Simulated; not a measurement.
**HfN: equation of state with r2SCAN**

The system is HfN.

```
CELL_PARAMETERS angstrom
0.00000 2.45482 2.45482
2.45482 0.00000 2.45482
2.45482 2.45482 0.00000
ATOMIC_POSITIONS crystal
Hf 0.00000 0.00000 0.00000
N 0.25000 0.25000 0.25000
```

The cell comes from a database or a generator and needn't be the stable form of this composition.

- Program: an electronic-structure code
- Task: equation of state
- Functional: r2SCAN
- Potentials or basis: all-electron LAPW, scalar-relativistic
- Basis error allowed: 0.001 eV/atom
- k mesh: 9 × 9 × 9
- Occupations: fermi-dirac, width 0.05 eV
- Spin: no spin polarisation

```json
{"Equilibrium volume": "14.63 Å³/atom", "Bulk modulus": "202 GPa", "Pressure derivative of the bulk modulus": "4.2"}
```

Energy against volume, from the lowest point:
```csv
volume (Å³/atom),energy (meV/atom)
13.906,23.76
14.201,7.47
14.497,0.00
14.793,0.45
15.089,8.00
15.385,21.97
15.681,41.77
```

All runs of the series together: 4.3 min on 1 thread of Arm Neoverse V1, on a shared host.

Spin-orbit coupling is left out, which matters for the levels of Hf.
